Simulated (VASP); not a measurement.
Input of a VASP 6.6.1 run:

File INCAR:

```
ALGO = Normal
EDIFF = 1E-7
EDIFFG = -0.02
ENCUT = 500
GGA = PE
IBRION = 1
ISIF = 2
ISMEAR = -4
LASPH = True
LCHARG = False
LREAL = False
LWAVE = False
NELM = 100
NSW = 60
POTIM = 0.2
PREC = Accurate
SIGMA = 0.2
```

Contents of KPOINTS:

```
k-points
0
Gamma
  10 10 10
```

File POSCAR:

```
BP
1.0
    0.0000000000      2.2690000000      2.2690000000
    2.2690000000      0.0000000000      2.2690000000
    2.2690000000      2.2690000000      0.0000000000
P B
1 1
Selective dynamics
Direct
    0.7546500000      0.7555510000      0.7433890000  F F F
   -0.0097010000      0.0090470000     -0.0024710000  T T T
```

Potentials or basis: VASP PAW PBE potentials, release 64 (P, B).

The run is started by

```console
$ cat potpaw_PBE.64/P/POTCAR potpaw_PBE.64/B/POTCAR > POTCAR
$ mpirun -np 1 vasp_std > vasp.out
```

(1) What does it give for the energy gained by relaxing?

(2) Estimate the band gap on the k mesh.

Results:

(1) 6.6 meV/atom.

(2) 1.24 eV, indirect (least direct gap 3.40 eV).

Time and hardware: the PBE relaxation behind this (2 atoms in its input) needed 87 s of wall time on one MPI rank of Intel Xeon Platinum 8488C (Sapphire Rapids). The host was shared with other jobs, which can slow a run.
